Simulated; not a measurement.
Crystal: Ti2Ag.

```
Ag Ti
1.0
    -1.47266    1.47266    5.91196
     1.47266   -1.47266    5.91196
     1.47266    1.47266   -5.91196
Ag Ti
1 2
Direct
  0.00000 0.00000 0.00000
  0.67151 0.67151 0.00000
  0.32849 0.32849 0.00000
```

The cell comes from a database or a generator and needn't be the stable form of this composition.

Base run:

```yaml
Program: an electronic-structure code
Functional: r2SCAN
Potentials_or_basis: all-electron LAPW, scalar-relativistic
Cutoff: 218 eV
Density_cutoff: 873 eV
Basis_error_allowed: 0.002 eV/atom
k_mesh: 13 × 13 × 13
Occupations: fermi-dirac, width 0.05 eV
Spin: no spin polarisation
```

Its results: pressure -0.1 GPa; largest force 0.024 eV/Å.

Q: The run is repeated on the same cell with these changes: functional from r2SCAN to LDA. What comes out?

A: Pressure -7.7 GPa; largest force 0.033 eV/Å.

Not every run made on this cell is shown here.

Wall times with 3 atoms in the input: LDA band structure, 30 s; r2SCAN band structure, 31 s. They ran on 2 threads of Arm Neoverse V2. The times give a sense of scale, and aren't a controlled comparison. The hosts were shared, and the program was a development build.
